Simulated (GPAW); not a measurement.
Runs of GPAW 26.7.0 on SrO. The structure is cubic, space group Fm-3m (No. 225). The conventional cell has a = 5.133 Å, b = 5.133 Å, c = 5.133 Å, α = 90.00°, β = 90.00°, γ = 90.00°. Sr (site symmetry m-3m) has 6 O at 2.57 Å as nearest neighbours. Around O (site symmetry m-3m) lie 6 Sr at 2.57 Å. 

```csv
cell,target pressure,gap on the mesh (eV),pressure (GPa)
relaxed to 20 GPa,20 GPa,3.11,20.0
relaxed,-,3.31,0.0
relaxed to 10 GPa,10 GPa,(a),9.9
relaxed to 5 GPa,5 GPa,3.28,5.0
relaxed to 30 GPa,30 GPa,(b),30.0
relaxed to 2 GPa,2 GPa,3.29,2.0
```

Alike in all rows: task relaxation of cell and atoms; level PBEsol; potentials or basis PAW data sets generated in the run's folder for this functional, pw; no spin polarisation; k mesh 9 × 9 × 9; cutoff (eV) 800; smearing fermi-dirac 0.05 eV.

Question: Fill in the values left out.

Answer: (a) 3.24; (b) 2.97.

Caveats: the real-space grid changes only in steps as the cell moves; an odd mesh through Γ misses points on the zone boundary, where band edges often lie; the relaxation stopped at its first step, so nothing moved (some runs).

A k mesh can miss the band edges, and the runs leave out spin-orbit coupling on Sr.

Timing: 6 timed runs behind this (PBEsol cell relaxation; inputs of 2 atoms) needed 17 to 66 s of wall time each (median 53 s), on one thread of Arm Neoverse V2. The hosts were shared, so the times are rough.
